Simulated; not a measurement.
Input for the program (plane-wave DFT, PAW):

```yaml
crystal:
  lattice:
    - [3.1409021541, 0.0, 0.0]
    - [-1.570451077, 2.7201010562, 0.0]
    - [0.0, 0.0, 48.7331245693]
  atoms:
    - { symbol: S, position: [0.3333333333, 0.6666666667, 0.1538994281] }
    - { symbol: S, position: [0.6666666667, 0.3333333333, 0.4035166303] }
    - { symbol: Mo, position: [0.3333333333, 0.6666666667, 0.4354879155] }
    - { symbol: S, position: [0.6666666667, 0.3333333333, 0.4674884726] }
    - { symbol: S, position: [0.3333333333, 0.6666666667, 0.5325115274] }
    - { symbol: Mo, position: [0.6666666667, 0.3333333333, 0.5645120845] }
    - { symbol: S, position: [0.3333333333, 0.6666666667, 0.5964833697] }
    - { symbol: S, position: [0.6666666667, 0.3333333333, 0.8461005719] }
basis:
  ecutwfc: 420
kpoints:
  mp_grid: { grid: [9, 9, 1] }
hamiltonian:
  xc: pbesol
scf:
  occupations: { method: fixed }
  max_iter: 88
output:
  forces: true
  stress: true
  eigenvalues: true
efield:
  axis: 3
  dipole_correction: true
  ramp_width: 0.04
```

Command:
```bash
dft run input.yaml --threads 1 --pin off --max-ram 2560MiB --backend cpu --events-out ev --progress --plain --runs-dir out
```

Theory: DFT PBEsol, scalar-relativistic, plane waves, PAW.

Abridged output (final results; tables in files aren't shown):

```
Error: did not converge after 88 iterations: dr2 = 3.10e0 (threshold 1.00e-7), under the density mixer `broyden`, the choice of which `scf.mixing.algorithm: auto` left to the run (type `scf.mixing.algorithm: broyden` to keep it) — the ungated residual dr2_dipole = 7.37e0 dominates; at k-index 8, counted from 0 in this SCF's own list of k-points, the highest band that the last eigensolve's fill by count filled, -1.149683 eV, and the lowest that it left empty, -1.102125 eV, lay 4.756e-2 eV apart, the closest at any k-point: where those lie closer than the levels still move from one iteration to the next, and no symmetry of the run holds them equal, such a fill need not settle, and opposed star ...
```

No converged result was reached.

It took 39 s on 1 thread of AMD EPYC 9R45 96-Core Processor (Zen 5) (shared host), peak memory 0.61 GiB.